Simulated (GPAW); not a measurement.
# InTe (Fm-3m) in GPAW: single point with PBE

Aim: the single point of InTe with PBE.

Everything below comes from runs of GPAW 26.7.0. Logs are shortened: lines on timing, memory, paths and dates and some standing lists are left out, and cuts for length are marked. The log counts tension as positive stress, the text compression.

## (1) The crystal as given

It takes space group Fm-3m (No. 225, cubic). The conventional cell has a = 6.160 Å, b = 6.160 Å, c = 6.160 Å, α = 90.00°, β = 90.00°, γ = 90.00°. Around Te (site symmetry m-3m) lie 6 In at 3.08 Å. In (site symmetry m-3m) has 6 Te at 3.08 Å as nearest neighbours.

## (2) Single point, PBE

The input, POSCAR:

```
InTe
1.0
    0.0000000000      3.0800000000      3.0800000000
    3.0800000000      0.0000000000      3.0800000000
    3.0800000000      3.0800000000      0.0000000000
Te In
1 1
Direct
    0.5000000000      0.5000000000      0.5000000000
    0.0000000000      0.0000000000      0.0000000000
```

Potentials or basis: GPAW PAW data sets (gpaw-data 1.2.1), pw.

On the command line:

```sh
$ OMP_NUM_THREADS=1 gpaw run POSCAR -p 'mode=PW(600),xc=PBE,kpts={size:(8,8,8),gamma:True},occupations={name:fermi-dirac,width:0.05},nbands=18,convergence={density:1e-05,energy:1e-05},maxiter=150,txt=gpaw.txt' --properties efs -w gs.gpw
```

The log of the run:

```text
__  _  _
 | _ |_)|_||  |
 |__||  | ||/\| - 26.7.0

Input parameters:
  mode=PW(ecut=600.0),
  convergence={'density': 1e-05, 'energy': 1e-05},
  kpts=MonkhorstPack(size=[8, 8, 8], gamma=True),
  maxiter=150,
  nbands=18,
  occupations=Occupations(name='fermi-dirac', width=0.05),
  xc=XC(name='PBE')

Diagonalizing LCAO Hamiltonian
Converting LCAO to pw mode

                Te

       In

Atoms  # Å, Bohr magnetons
|   | symbol |        x |        y |        z |    initial magnetic moments |
|---|--------|----------|----------|----------|-----------------------------|
| 0 |     Te | 3.080000 | 3.080000 | 3.080000 | ( 0.0000,  0.0000,  0.0000) |
| 1 |     In | 0.000000 | 0.000000 | 0.000000 | ( 0.0000,  0.0000,  0.0000) |

Unit cell  # Å
| periodic |        x |        y |        z |  lengths |    angles |
|----------|----------|----------|----------|----------|-----------|
|      yes | 0.000000 | 3.080000 | 3.080000 | 4.355778 | 60.000000 |
|      yes | 3.080000 | 0.000000 | 3.080000 | 4.355778 | 60.000000 |
|      yes | 3.080000 | 3.080000 | 0.000000 | 4.355778 | 60.000000 |

Number of symmetries: 48
Symmetry operations  # r_c * U_cc + t_c -> r_c
|    | kind |            matrix            |
|----|------|------------------------------|
|  0 |  σ   |  1, 0, 0,  1, 0,-1,  1,-1, 0 |
|  1 |  C2  |  1, 0, 0,  1,-1, 0,  1, 0,-1 |
|  2 |  E   |  1, 0, 0,  0, 1, 0,  0, 0, 1 |
|  3 |  σ   |  1, 0, 0,  0, 0, 1,  0, 1, 0 |
|  4 |  C4  |  1, 0,-1,  1, 0, 0,  1,-1, 0 |
|  5 |  S6  |  1, 0,-1,  1,-1, 0,  1, 0, 0 |
|  6 |  σ   |  1, 0,-1,  0, 1,-1,  0, 0,-1 |
|  7 |  C3  |  1, 0,-1,  0, 0,-1,  0, 1,-1 |
|  8 |  S6  |  1,-1, 0,  1, 0, 0,  1, 0,-1 |
|  9 |  C4  |  1,-1, 0,  1, 0,-1,  1, 0, 0 |
| 10 |  C3  |  1,-1, 0,  0,-1, 1,  0,-1, 0 |
| 11 |  σ   |  1,-1, 0,  0,-1, 0,  0,-1, 1 |
| 12 |  σ   |  0, 1, 0,  1, 0, 0,  0, 0, 1 |
| 13 |  C4  |  0, 1, 0,  0, 1,-1, -1, 1, 0 |
| 14 |  C3  |  0, 1, 0,  0, 0, 1,  1, 0, 0 |
| 15 |  S6  |  0, 1, 0, -1, 1, 0,  0, 1,-1 |
| 16 |  C2  |  0, 1,-1,  1, 0,-1,  0, 0,-1 |
| 17 |  σ   |  0, 1,-1,  0, 1, 0, -1, 1, 0 |
| 18 |  S4  |  0, 1,-1,  0, 0,-1,  1, 0,-1 |
| 19 |  C4  |  0, 1,-1, -1, 1, 0,  0, 1, 0 |
| 20 |  C3  |  0, 0, 1,  1, 0, 0,  0, 1, 0 |
| 21 |  σ   |  0, 0, 1,  0, 1, 0,  1, 0, 0 |
| 22 |  S6  |  0, 0, 1,  0,-1, 1, -1, 0, 1 |
| 23 |  C4  |  0, 0, 1, -1, 0, 1,  0,-1, 1 |
| 24 |  S4  |  0, 0,-1,  1, 0,-1,  0, 1,-1 |
| 25 |  C3  |  0, 0,-1,  0, 1,-1,  1, 0,-1 |
| 26 |  C2  |  0, 0,-1,  0,-1, 0, -1, 0, 0 |
| 27 |  S6  |  0, 0,-1, -1, 0, 0,  0,-1, 0 |
| 28 |  S4  |  0,-1, 1,  1,-1, 0,  0,-1, 0 |
| 29 |  C4  |  0,-1, 1,  0, 0, 1, -1, 0, 1 |
| 30 |  C2  |  0,-1, 1,  0,-1, 0,  1,-1, 0 |
| 31 |  σ   |  0,-1, 1, -1, 0, 1,  0, 0, 1 |
| 32 |  C3  |  0,-1, 0,  1,-1, 0,  0,-1, 1 |
| 33 |  S6  |  0,-1, 0,  0, 0,-1, -1, 0, 0 |
| 34 |  S4  |  0,-1, 0,  0,-1, 1,  1,-1, 0 |
| 35 |  C2  |  0,-1, 0, -1, 0, 0,  0, 0,-1 |
| 36 |  C2  | -1, 1, 0,  0, 1, 0,  0, 1,-1 |
| 37 |  S6  | -1, 1, 0,  0, 1,-1,  0, 1, 0 |
| 38 |  S4  | -1, 1, 0, -1, 0, 1, -1, 0, 0 |
| 39 |  C3  | -1, 1, 0, -1, 0, 0, -1, 0, 1 |
| 40 |  S6  | -1, 0, 1,  0, 0, 1,  0,-1, 1 |
| 41 |  C2  | -1, 0, 1,  0,-1, 1,  0, 0, 1 |
| 42 |  C3  | -1, 0, 1, -1, 1, 0, -1, 0, 0 |
| 43 |  S4  | -1, 0, 1, -1, 0, 0, -1, 1, 0 |
| 44 |  C2  | -1, 0, 0,  0, 0,-1,  0,-1, 0 |
| 45 |  i   | -1, 0, 0,  0,-1, 0,  0, 0,-1 |
| 46 |  σ   | -1, 0, 0, -1, 1, 0, -1, 0, 1 |
| 47 |  C2  | -1, 0, 0, -1, 0, 1, -1, 1, 0 |

BZ-sampling:
  Number of BZ points: 512
  Number of IBZ points: 29

  Monkhorst-Pack size: [8, 8, 8]
  Monkhorst-Pack shift: [0.0625, 0.0625, 0.0625]

K-points  # in reciprocal-cell coordinates
|     |                                coordinates |     weight |
|-----|--------------------------------------------|------------|
|   0 | (  0.00000000,   0.00000000,   0.00000000) | 0.00195312 |
|   1 | (  0.12500000,   0.12500000,   0.00000000) | 0.01171875 |
|   2 | (  0.12500000,   0.12500000,   0.12500000) | 0.01562500 |
|   3 | (  0.25000000,   0.12500000,   0.12500000) | 0.02343750 |
|   4 | (  0.25000000,   0.25000000,   0.00000000) | 0.01171875 |
|   5 | (  0.25000000,   0.25000000,   0.12500000) | 0.04687500 |
|   6 | (  0.25000000,   0.25000000,   0.25000000) | 0.01562500 |
|   7 | (  0.37500000,   0.25000000,  -0.37500000) | 0.04687500 |
|   8 | (  0.37500000,   0.25000000,   0.12500000) | 0.04687500 |
|   9 | (  0.37500000,   0.25000000,   0.25000000) | 0.04687500 |
| ... |                                            |            |
|  28 | (  0.50000000,   0.50000000,   0.50000000) | 0.00781250 |

Plane wave coefficients: 1964
Cutoff: 600.0 eV

Spin-components: 1 (collinear spins)
Bands:           18
Projectors:      11
Spin-degeneracy: 2
Datatype:        complex128

Density:
  Valence electrons: 19.0
  Components: 1
  Grid points: [25 25 25]
  Charge: 0.0  # |e|

Potential:
  Grid points: [25 25 25]

species:
  Te:
    name:    Tellurium
    Z:       52.0
    valence: 6
    core:    46
    charge:  0.0  # [|e|]
    compensation charges:
      type: gauss
      rc: 0.36  # [Å]
      lmax: 2
    cutoffs:
      filter: 2.09  # [Å]
      core: 3.17  # [Å]
    projectors
    | kind |    occ | energy [eV] | rcut [Å] |
    |------|--------|-------------|----------|
    |   5s |  2.000 |     -15.089 |    1.180 |
    |   5p |  4.000 |      -5.955 |    1.196 |
    |    s |        |      12.123 |    1.180 |
    |    p |        |      21.256 |    1.196 |
    |    d |        |       0.000 |    1.238 |

    Using partial waves for Te as LCAO basis

  In:
    name:    Indium
    Z:       49.0
    valence: 13
    core:    36
    charge:  0.0  # [|e|]
    compensation charges:
      type: gauss
      rc: 0.36  # [Å]
      lmax: 2
    cutoffs:
      filter: 2.09  # [Å]
      core: 2.48  # [Å]
    projectors
    | kind |    occ | energy [eV] | rcut [Å] |
    |------|--------|-------------|----------|
    |   5s |  2.000 |      -8.203 |    1.185 |
    |   5p |  1.000 |      -2.521 |    1.244 |
    |   4d | 10.000 |     -18.629 |    1.148 |
    |    s |        |      19.008 |    1.185 |
    |    p |        |      24.691 |    1.244 |
    |    d |        |       8.583 |    1.148 |

    Using partial waves for In as LCAO basis

Reference energy: -344766.103094  # eV

eigensolver:
  PPCG
  Converge bands: occupied
  niter=2

density mixing:
  MSR1-Mixer
  Pratt-step length: 0.05
  Maximum mixing coefficient: 0.75
  Old densities: 10
  SVD Regularization: 0.005
  Good broyden scale: 1.0
  Trust region scale: 1.0
  Backstep threshold: 4.0
  History deletion threshold: 6.0
  Fourier metric: weight=20.0, sigma=0.015

occupation numbers:
  Fermi-Dirac:
    width: 0.0500  # eV

poisson solver:
  ecut: 4800.0  # eV

xc functional:
  name: PBE with 2 nearest neighbor stencil

convergence criteria:
- Maximum integral of absolute [dens]ity change: 1e-05 electrons / valence electron
- Maximum [total energy] change in last 3 cyles: 1e-05 eV / valence electron
- Maximum integral of absolute [eigenst]ate change: 4e-08 eV^2 / valence electron
maximum number of iterations: 150

SCF iterations
|iter     | |      energy | eigst |  dens |
|---------|-|-------------|-------|-------|
|iter:   1| |   -6.576697 | -0.29 |       |
|iter:   2| |   -6.569335 | -2.33 | -1.45 |
|iter:   3| |   -6.532924 | -2.40 | -1.48 |
|iter:   4| |   -6.534195 | -3.57 | -2.06 |
|iter:   5| |   -6.534472 | -4.64 | -2.60 |
|iter:   6| |   -6.534490 | -5.98 | -3.20 |
|iter:   7| |   -6.534490c| -7.53c| -4.08 |
|iter:   8| |   -6.534490c| -7.50c| -4.67 |
|iter:   9| |   -6.534490c| -8.49c| -5.82c|

Converged in 9 steps
Energy contributions relative to reference atoms: (reference = -344766.103094)

Energy contributions:
  Kinetic:          22.468118
  Coulomb:         -20.929797
  Zero:              0.301234
  External:          0.000000
  Xc:               -8.368644
  Entropy:          -0.010803
  Spinorbit:         0.000000
  ----------------------------
  Free energy:      -6.539891
  Extrapolated:     -6.534490

dipole moment: (-20.745606, -20.745606, -20.745606)  # |e|*Ang

Fermi level: 6.777
Eigenvalues  # (at kpt = [0.000, 0.000, 0.000])
| band index |      eig [eV] | occ [0-2] |
|------------|---------------|-----------|
|          0 |        -7.943 |     2.000 |
|        ... |               |           |
|          2 |        -7.918 |     2.000 |
|          3 |        -7.918 |     2.000 |
|          4 |        -7.918 |     2.000 |
|          5 |        -5.933 |     2.000 |
|          6 |         4.477 |     2.000 |
|          7 |         5.030 |     2.000 |
|          8 |         5.030 |     2.000 |
|          9 |         5.030 |     2.000 |
|         10 |        11.980 |     0.000 |
|         11 |        11.980 |     0.000 |
|         12 |        11.980 |     0.000 |
|         13 |        12.258 |     0.000 |
|         14 |        12.258 |     0.000 |
|         15 |        12.258 |     0.000 |
|         16 |        13.909 |     0.000 |
|         17 |        14.791 |     0.000 |

No gap
No difference between direct/indirect transitions

Forces  # eV/Ang
|       x |        y |        z |
|---------|----------|----------|
| 0.00000 |  0.00000 |  0.00000 |  # Te   0
| 0.00000 | -0.00000 | -0.00000 |  # In   1

Stress tensor  # eV/Ang^3
|         x |         y |         z |
|-----------|-----------|-----------|
| -0.016471 |  0.000000 |  0.000000 |
|  0.000000 | -0.016471 | -0.000000 |
|  0.000000 | -0.000000 | -0.016471 |

# Writing to gs.gpw (mode='')
```

Run time: 12 s. Hardware: 1 thread of Intel Xeon Platinum 8488C (Sapphire Rapids), shared host; peak memory 0.18 GiB.

What came out:

```
Free energy            : -6.5399 eV
Pressure               : 2.6 GPa
Band gap on the k mesh : none (metal or under the smearing width)
```

Levels at points of the mesh, in eV from the Fermi level:
| k point | band 5 | band 6 | band 7 | band 8 | band 9 | band 10 | band 11 | band 12 | band 13 | band 14 |
| --- | --- | --- | --- | --- | --- | --- | --- | --- | --- | --- |
| (0.00, 0.00, 0.00) | -14.69 | -12.71 | -2.30 | -1.75 | -1.75 | -1.75 | 5.20 | 5.20 | 5.20 | 5.48 |
| (0.50, 0.50, 0.00) | -14.65 | -10.91 | -5.37 | -4.10 | -3.39 | -3.39 | 2.68 | 6.80 | 6.80 | 7.99 |
| (0.50, 0.50, 0.50) | -14.67 | -11.53 | -7.09 | -1.48 | -1.48 | 1.03 | 1.84 | 1.84 | 2.04 | 8.62 |

Spin-orbit coupling is left out, which matters for the levels of Te.
